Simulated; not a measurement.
## BePd under changes of volume

One of the cells (11.130 Å³/atom); the others are scaled copies at fixed shape and fractional positions:

```
Pd Be
1.0
     2.81300    0.00000    0.00000
     0.00000    2.81300    0.00000
     0.00000    0.00000    2.81300
Pd Be
1 1
Direct
  0.50000 0.50000 0.50000
  0.00000 0.00000 0.00000
```

| Item | Value |
| --- | --- |
| Program | unnamed code |
| Functional | PBE |
| Potentials or basis | all-electron LAPW, scalar-relativistic |
| Cutoff | 272 eV (chosen from the basis error) |
| Basis error allowed | 0.0005 eV/atom |
| k mesh | 9 × 9 × 9 |
| Occupations | fermi-dirac, width 0.05 eV |
| Spin | no spin polarisation |

```csv
volume (Å³/atom),energy over the lowest point (meV/atom),pressure (GPa)
10.462,40.01,16.3
10.684,20.86,11.3
10.907,?,?
11.130,1.50,2.9
11.352,0.00,-0.6
11.575,3.22,-3.8
11.797,10.65,-6.7
```

Problem. What does the run at 10.907 Å³/atom give?

Solution. Energy over the lowest point 8.24 meV/atom; pressure 6.9 GPa.

Worked out: A Birch-Murnaghan fit of order 3 (a polynomial in V^(-2/3)) to the other rows has its minimum at 11.31 Å³/atom with B0 = V·E''(V) = 176 GPa and B' = 4.6. It gives 8.23 meV/atom at 10.907 Å³/atom, against the run's 8.24, and -dE/dV = 6.9 GPa, against 6.9.

Energies are extrapolated to zero smearing.

Cost: 6 timed runs behind this (PBE single point; inputs of 2 atoms) took 6.3 to 6.9 s of wall time each (median 6.8 s), on one thread of Arm Neoverse V2. Launch command: `dft run input.yaml --threads 1 --pin off --max-ram 3072MiB --backend cpu --events-out ev --progress --plain --runs-dir out`. The hosts were shared, so the times are rough. The program was a development build.
